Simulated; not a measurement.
# NbP (I4_1md): settings compared

Aim: see how the results for NbP move with the level of theory and the settings. Levels: PBEsol, PBE. Tasks: relaxation of cell and atoms.

Everything below comes from runs of the program. Logs are shortened: lines on timing, memory, paths and dates and some standing lists are left out, and cuts for length are marked.

### Step 1. The structure

Symmetry: I4_1md, No. 109, tetragonal system. Conventional cell: a = 3.350 Å, b = 3.350 Å, c = 11.480 Å, α = 90.00°, β = 90.00°, γ = 90.00°. Nb (site symmetry 2mm) has 6 P at 2.55 Å as nearest neighbours. Around P (site symmetry 2mm) lie 6 Nb at 2.55 Å.

The cell is a database's computed one.

### Step 2. Relaxation of cell and atoms, PBEsol, target pressure 20 GPa, at which the enthalpy is minimised

File input.yaml:

```yaml
crystal:
  lattice:
    - [-1.6749232544, 1.6749232544, 5.7401081759]
    - [1.6749232544, -1.6749232544, 5.7401081759]
    - [1.6749232544, 1.6749232544, -5.7401081759]
  atoms:
    - { symbol: Nb, position: [0.2498808, 0.7498808, 0.5] }
    - { symbol: Nb, position: [0.4998808, 0.4998808, 0.0] }
    - { symbol: P, position: [0.83274777, 0.33274777, 0.5] }
    - { symbol: P, position: [0.08274777, 0.08274777, 0.0] }
hamiltonian:
  xc: pbesol
  pseudopotentials: { kind: paw }
kpoints:
  mp_grid: { grid: [11, 11, 11] }
scf:
  occupations: { method: fermi_dirac, width: 0.05 }
output:
  forces: true
  stress: true
  eigenvalues: true
relax:
  f_tol: 0.01
  max_steps: 40
  cell: { stress_tol: 0.05, p_target: 20.0 }
```

Potentials or basis: built-in PAW.

Launch:

```
$ dft run input.yaml --threads 2 --pin off --max-ram 5632MiB --backend cpu --events-out ev --progress --plain --runs-dir out
```

The program printed:

```text
Warning: RAYON_NUM_THREADS=2 ignored (pool sized by the plan → 2); use --threads N
basis.fft_grid_basis auto: the FFT boxes are laid along the combinations [[1, 0, 1], [0, 1, 1], [0, 0, 1]] of the cell's own vectors, 3.350, 3.350 and 6.210 Å long. The dense box has 24×24×45 points. Along the cell's own vectors, as sized, it would have 45×45×45, 3.52 times as many. Of the 8 symmetry operations that the crystal satisfies within crystal.symmetry.tolerance (time reversal apart; of a slab, those that keep its plane) the dense box along the cell's own vectors carries 8, and the one as laid loses 6 of those. basis.fft_grid_basis: typed keeps the cell's own vectors: state it where this run's energies or levels are differenced outside the engine with another run's, or held beside a run that keeps those vectors.
Engine: dft, aarch64-unknown-linux-gnu
Pseudopotentials: kind: paw
Pseudopotential: Nb, paw, valence charge 13, recommended cutoff 420 eV (normal), Nb.paw
Pseudopotential: P, paw, valence charge 5, recommended cutoff 420 eV (normal), P.paw
Functional definition: PBEsol
  exchange = pbesol_x
  correlation = pbesol_c
Crystal: 4 atoms, lattice volume = 64.412 Å³
Basis set: ecut = 420 eV, 1231 PW (Γ), FFT grids on a1+a3, a2+a3, a3, exchange–correlation on 48×48×90 points (8 copies of the dense FFT grid, shifted against one another)
Bands: 22, of which v1, the nominal top of the filled ones, is band 18 counted from 1 (17 counted from 0)
Symmetry: 8 space group operations
Space group: I41md (ITA 109), of the structure as read, at distance tolerance 4.0e-5 Å
k-points: 126 of 1331 (time reversal used)
Non-local potential: Nb, projectors of the file, l = 0: 3, l = 1: 2, l = 2: 2, l = 3: 1
Non-local potential: P, projectors of the file, l = 0: 2, l = 1: 2, l = 2: 2
PAW form: soft (Blöchl's): semilocal exchange-correlation on the pseudo side does not see the compensation charge
PAW frozen core: Nb, regenerated for the run's functional, and the local potential with it (the file was generated under x = pbe(κ = 0.804, μ = 0.2195149727645171), c = pbe(β = 0.06672455060314922))
PAW frozen core: P, regenerated for the run's functional, and the local potential with it (the file was generated under x = pbe(κ = 0.804, μ = 0.2195149727645171), c = pbe(β = 0.06672455060314922))
PAW one-centre angular grid: Nb, 590 points (default); XC on 64 Gauss nodes
PAW one-centre angular grid: P, 110 points (default); XC on 64 Gauss nodes
Initial density: superposition of atomic densities (neutral atoms: chi_scale 0, normalization atom), corrected by the library's trained network
Initial wavefunctions: pseudopotential atomic-orbital guess
Functional: x = pbesol(κ = 0.804, μ = 0.12345679012345678), c = pbesol(β = 0.046)
SCF iter   1: F=—  HF=-10475.367995 eV  |F-HF|=—  |Δ(HF+E_count)|=         —  Δρ=8.32e-3  dr2=2.76e-2  ethr=1.77e-3  ⟨swp⟩=6.0  Hψ=14014  notcnv=0
preconditioner: auto → Kerker (q_TF=auto, 2.476 Å⁻¹)  [metal: Δε(μ)=0.027 eV  Ē_g=6.504 eV  σ=0.050 eV  W_gap=0.13  n_scr=12 (ndim 8)  ℏωp=20.7 eV  f_vac=0.000  D(μ)=0.64/eV (n_scr^D=2)]
SCF iter   2: F=—  HF=-10475.364591 eV  |F-HF|=—  |Δ(HF+E_count)|=   3.40e-3  Δρ=4.67e-3  dr2=8.44e-3  ethr=7.67e-5  ⟨swp⟩=1.5  Hψ=3859  notcnv=0
SCF iter   3: F=—  HF=-10475.363520 eV  |F-HF|=—  |Δ(HF+E_count)|=   1.07e-3  Δρ=6.58e-4  dr2=2.99e-4  ethr=2.34e-5  ⟨swp⟩=2.8  Hψ=4465  notcnv=0
SCF iter   4: F=—  HF=-10475.363456 eV  |F-HF|=—  |Δ(HF+E_count)|=   6.46e-5  Δρ=1.20e-4  dr2=8.46e-6  ethr=8.31e-7  ⟨swp⟩=2.3  Hψ=3748  notcnv=0
SCF iter   5: F=—  HF=-10475.363452 eV  |F-HF|=—  |Δ(HF+E_count)|=   4.07e-6  Δρ=2.01e-5  dr2=2.61e-7  ethr=2.35e-8  ⟨swp⟩=2.4  Hψ=4220  notcnv=0
SCF iter   6: F=-10475.363452 eV  HF=-10475.363452 eV  |F-HF|=9.57e-10  |Δ(HF+E_count)|=   2.37e-8  Δρ=4.24e-6  dr2=9.47e-9  ethr=2.78e-10  ⟨swp⟩=5.1  Hψ=11499  notcnv=0
SCF 1 converged in 6 iterations: F = -10475.363452 eV  dr2 = 9.47e-9
relax step   1: F+E_penalty+E_count = -10475.36345157 eV  Δ(F+E_penalty+E_count) = +0.000e0 eV  max|allowed force component| = 1.733e-2 eV/Å  Δτ_max = 0.0000 Å  P = -6.382 GPa  Ω = 64.412 Å³  (6 SCF iters, dr2 threshold 1.00e-7 eV, accepted)
Crystal: 4 atoms, lattice volume = 56.465 Å³
Basis set: ecut = 420 eV, 1103 PW (Γ), FFT grids on a1+a3, a2+a3, a3, exchange–correlation on 48×48×90 points (8 copies of the dense FFT grid, shifted against one another)
Initial density: handed on by an earlier stage of this run
Initial wavefunctions: those handed on with the density
iter 1 solved again at ethr=6.47e-5 eV; its pass at ethr=3.10e-3 eV (dr2=2.33e-2 eV) is discarded
SCF iter   1: F=—  HF=-10475.011189 eV  |F-HF|=—  |Δ(HF+E_count)|=         —  Δρ=7.09e-3  dr2=2.25e-2  ethr=6.47e-5  ⟨swp⟩=1.6  Hψ=16383  notcnv=0
preconditioner: auto → Kerker (q_TF=auto, 2.531 Å⁻¹)  [metal: Δε(μ)=0.043 eV  Ē_g=7.161 eV  σ=0.050 eV  W_gap=0.21  n_scr=12 (ndim 8)  ℏωp=22.1 eV  f_vac=0.000  D(μ)=0.61/eV (n_scr^D=2)]
SCF iter   2: F=—  HF=-10475.006794 eV  |F-HF|=—  |Δ(HF+E_count)|=   4.40e-3  Δρ=4.09e-3  dr2=7.07e-3  ethr=6.26e-5  ⟨swp⟩=2.1  Hψ=3772  notcnv=0
SCF iter   3: F=—  HF=-10475.005187 eV  |F-HF|=—  |Δ(HF+E_count)|=   1.61e-3  Δρ=6.39e-4  dr2=2.78e-4  ethr=1.96e-5  ⟨swp⟩=2.1  Hψ=4068  notcnv=0
SCF iter   4: F=—  HF=-10475.005138 eV  |F-HF|=—  |Δ(HF+E_count)|=   4.90e-5  Δρ=2.11e-4  dr2=2.99e-5  ethr=7.73e-7  ⟨swp⟩=2.3  Hψ=4181  notcnv=0
[... 31 lines left out ...]
SCF 5 converged in 3 iterations: F = -10475.118096 eV  dr2 = 1.27e-8
relax step   5: F+E_penalty+E_count = -10475.11809553 eV  Δ(F+E_penalty+E_count) = +3.844e-3 eV  max|allowed force component| = 1.743e-3 eV/Å  Δτ_max = 0.0004 Å  P = +20.003 GPa  Ω = 57.229 Å³  energy of the carried Pulay correction = +1.260e-3 eV  (3 SCF iters, dr2 threshold 8.56e-8 eV, accepted)
Basis set: ecut = 420 eV, 1159 PW (Γ), FFT grids on a1+a3, a2+a3, a3, exchange–correlation on 48×48×80 points (8 copies of the dense FFT grid, shifted against one another)
Initial wavefunctions: pseudopotential atomic-orbital guess (no wavefunctions were taken with the density)
iter 1 solved again at ethr=2.00e-8 eV; its pass at ethr=3.10e-3 eV (dr2=7.22e-6 eV) is discarded
SCF iter   1: F=—  HF=-10475.117125 eV  |F-HF|=—  |Δ(HF+E_count)|=         —  Δρ=1.37e-4  dr2=1.24e-6  ethr=2.00e-8  ⟨swp⟩=3.4  Hψ=22193  notcnv=0
SCF iter   2: F=—  HF=-10475.117130 eV  |F-HF|=—  |Δ(HF+E_count)|=   4.35e-6  Δρ=7.17e-5  dr2=3.29e-7  ethr=3.45e-9  ⟨swp⟩=1.0  Hψ=2772  notcnv=0
SCF iter   3: F=—  HF=-10475.117130 eV  |F-HF|=—  |Δ(HF+E_count)|=   3.87e-7  Δρ=2.64e-6  dr2=1.54e-9  ethr=9.15e-10  ⟨swp⟩=3.0  Hψ=5041  notcnv=0
SCF iter   4: F=—  HF=-10475.117130 eV  |F-HF|=—  |Δ(HF+E_count)|=  3.58e-10  Δρ=5.59e-7  dr2=1.16e-10  ethr=4.27e-12  ⟨swp⟩=2.0  Hψ=3918  notcnv=0
SCF iter   5: F=-10475.117130 eV  HF=-10475.117130 eV  |F-HF|=3.64e-12  |Δ(HF+E_count)|=  2.91e-11  Δρ=1.14e-7  dr2=1.02e-11  ethr=1.00e-12  ⟨swp⟩=4.3  Hψ=9516  notcnv=0
SCF 6 converged in 5 iterations: F = -10475.117130 eV  dr2 = 1.02e-11
relax step   6: F+E_penalty+E_count = -10475.11712990 eV  Δ(F+E_penalty+E_count) = +9.656e-4 eV  max|allowed force component| = 1.685e-3 eV/Å  Δτ_max = 0.0000 Å  P = +19.995 GPa  Ω = 57.229 Å³  stress off target by 1.57e-2 GPa  SCF on the basis re-selected at this cell (its energy is not comparable with the rows above)  (5 SCF iters)
basis re-selected at this cell: Δ(F+E_penalty+E_count) = +9.656e-4 eV, ΔP = -0.008 GPa vs the last step (what re-selecting the basis moved, of the pressure what is left beyond the Pulay correction that the steps carried, after the strain that the cell walked since its last selection, with what the two solves' SCF thresholds leave and, on support functions, any second-order correction that the steps lacked; it is no measure of the basis error at this ecutwfc). The dense FFT grid was sized anew with the basis: this SCF ran on 24×24×40 points, the steps before it on 24×24×45, so part of this shift can come from that change (see relax.cell in the input reference). This SCF's stress stands 1.57e-2 GPa from its target on what of the cell is left free (relax.cell.stress_tol is 5.00e-2 GPa) and its largest allowed force component is 1.69e-3 eV/Å (relax.f_tol is 1.00e-2 eV/Å): within both
SCF converged after 5 iterations
Free energy (F): -10475.117130 eV
Harris-Foulkes:  -10475.117130 eV  (|F-HF|=3.64e-12)
Internal energy: -10475.111908 eV  (E = F + TS)
E sigma→0 (E₀):  -10475.114519 eV
Entropy (-TS):   -0.005222 eV (-1.305 meV/atom)
Fermi energy:    16.922057 eV
--- Per-component energies (eV) ---
  E_band       = -72.018547
  E_kinetic    = 950.421397
  E_local      = -1585.726836  (includes V_loc(G=0)·N_el)
  E_nonlocal   = 310.481810
  E_hartree    = 522.363127
  E_xc         = -480.385405
  E_vxc        = -558.746781  (∫ρ·V_xc dr)
  E_paw        = -7144.300737  (= ΣΔE_a)
  E_vpaw       = -233.174344  (= ΣTr[D̂ρ^β])
  E_aug_tail   = 0.000017  (compensation charges beyond the density's cutoff)
  E_ewald      = -3048.434892
  E_core_change = 0.469610  (= ΣΔE_core)
  E_smearing   = -0.005222  (= −TS)
  E_closure    = 0.000000  (closes the sum)
  Σ components = -10475.117130   (vs F -10475.117130, Δ=0.00e0)
--- Forces (eV/Å), atoms counted from 1 ---
  atom   1  Nb     0.00000000     0.00000000    -0.00168515
  atom   2  Nb     0.00000000     0.00000000    -0.00168515
  atom   3  P      0.00000000    -0.00000000     0.00168545
  atom   4  P      0.00000000     0.00000000     0.00168545
  max |Σ_I F_I| component: 5.93e-7 eV/Å
--- Stress (GPa, compression-positive) ---
       20.000866       0.000000       0.000000
        0.000000      20.000866      -0.000000
        0.000000      -0.000000      19.984320
  P = ⅓ Tr σ = 19.9954 GPa (199.954 kbar)
--- Band table (eV; the first three rows and the last of 126) ---
  k-point 0: bands = ["-37.5518", "-37.4789", "-14.0619", "-13.7081", "-13.7081", "-13.5234", "-13.5234", "-13.4204", "3.5991", "6.5304", "10.2750", "13.5207", "14.4724", "14.5050", "14.5050", "15.0750", "15.5102", "15.5102", "17.7092", "18.7364", "20.0850", "20.4787"]
  k-point 1: bands = ["-37.5459", "-37.4761", "-14.0438", "-13.7435", "-13.7331", "-13.5574", "-13.5479", "-13.4177", "3.8609", "6.6151", "10.3668", "13.1918", "14.2359", "14.3706", "14.3851", "15.0086", "15.5212", "15.6934", "17.3797", "18.1431", "20.0013", "20.0607"]
  k-point 2: bands = ["-37.5297", "-37.4689", "-14.0012", "-13.8324", "-13.7917", "-13.6375", "-13.6100", "-13.4226", "4.5597", "6.7489", "10.7786", "12.3904", "13.0922", "13.8091", "14.0534", "15.2295", "15.9143", "16.0866", "17.1809", "17.4220", "19.4320", "20.4487"]
  k-point 125: bands = ["-37.5140", "-37.5126", "-13.7961", "-13.7474", "-13.7233", "-13.7114", "-13.5289", "-13.5011", "4.8651", "4.8982", "12.5240", "12.7715", "13.3853", "13.6998", "13.9538", "14.4387", "15.9325", "16.5678", "17.7951", "18.8341", "19.3839", "19.7587"]
--- Relaxed structure (5 steps of the walk, 5 accepted, 1 SCFs on fresh bases) ---
  F+E_penalty+E_count = -10475.11712990 eV   max|allowed force component| = 1.685e-3 eV/Å   (the final SCF, on the basis selected at the relaxed cell)
  cell:  # Å, volume = 57.2285 Å³
    - [-1.6235774026253647, 1.6235774026253647, 5.427582249587288]
    - [1.6235774026253647, -1.6235774026253647, 5.427582249587288]
    - [1.6235774026253647, 1.6235774026253647, -5.427582249587288]
  atoms:
    - { symbol: Nb, position: [0.25087231634730217, 0.7508723163473021, 0.5] }
    - { symbol: Nb, position: [0.5008723163473022, 0.5008723163473022, 2.6993387428736875e-33] }
    - { symbol: P, position: [0.8317562536526979, 0.3317562536526979, 0.5] }
    - { symbol: P, position: [0.08175625365269786, 0.08175625365269786, -2.0791931098801697e-33] }
```

It took 94 s on 2 threads of Arm Neoverse N1, shared host; peak memory 0.48 GiB.

What came out:

- Free energy: -10475.1171 eV
- Relaxed volume: 14.31 Å³/atom
- Relaxed cell: a = 5.893 Å, b = 5.893 Å, c = 5.893 Å, α = 148.02°, β = 148.02°, γ = 45.86°
- Space group after relaxing (to 0.05 Å): I4_1md (No. 109)
- Energy change on relaxing (the enthalpy is what falls): +61.6 meV/atom
- Ionic steps: 6
- Pressure after relaxing: 20.0 GPa
- Band gap on the k mesh: none (metal or under the smearing width)

Step by step:
| step | energy change (eV) | largest force (eV/Å) | volume (Å³) |
| --- | --- | --- | --- |
| 1 | 0.0000 | 0.0173 | 64.41 |
| 2 | 0.3583 | 0.0570 | 56.47 |
| 3 | 0.2344 | 0.0030 | 57.33 |
| 4 | 0.2415 | 0.0021 | 57.26 |
| 5 | 0.2454 | 0.0018 | 57.23 |
| 6 | 0.2463 | 0.0017 | 57.23 |

Final structure:
```
Nb P
1.0
    -1.62358    1.62358    5.42758
     1.62358   -1.62358    5.42758
     1.62358    1.62358   -5.42758
Nb P
2 2
Direct
  0.25087 0.75087 0.50000
  0.50087 0.50087 0.00000
  0.83176 0.33176 0.50000
  0.08176 0.08176 0.00000
```

Levels at points of the mesh, in eV from the Fermi level:
```tsv
k point	band 15	band 16	band 17	band 18	band 19	band 20	band 21	band 22
(0.00, 0.00, 0.00)	-2.42	-1.85	-1.41	-1.41	0.79	1.81	3.16	3.56
```

Caveat: the plane-wave basis is chosen anew once the cell has moved, so the energies of steps on either side of that aren't comparable; the PAW data sets come from PBE, with cores solved anew for the run's functional, which leaves a small shift of forces and pressure.

[end of part 1 of 3]
